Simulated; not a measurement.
Crystal: AlIr.

```
Ir Al
1.0
     2.99455    0.00000    0.00000
     0.00000    2.99455    0.00000
     0.00000    0.00000    2.99455
Ir Al
1 1
Direct
  0.50000 0.50000 0.50000
  0.00000 0.00000 0.00000
```

The cell comes from a database or a generator and needn't be the stable form of this composition.

Base run:

```yaml
Program: an electronic-structure code
Functional: PBE
Potentials_or_basis: all-electron LAPW, scalar-relativistic
Cutoff: 247 eV (chosen from the basis error)
Basis_error_allowed: 0.001 eV/atom
k_mesh: 9 × 9 × 9
Occupations: fermi-dirac, width 0.05 eV
Spin: no spin polarisation
```

Its results: pressure 4.9 GPa.

**Question.** The run is repeated on the same cell with these changes: functional from PBE to LDA. What comes out?

**Answer.** Pressure -6.4 GPa.

LDA binds more tightly than PBE, so the same cell stands under less pressure.

Timing: of two timed runs behind this (inputs of 2 atoms), the shorter took 5.4 s of wall time and the longer 18 s, on one thread of Intel Xeon 6975P-C (Granite Rapids) or Intel Xeon at 2.7 GHz. The hosts were shared, so the times are rough. The program was a development build.
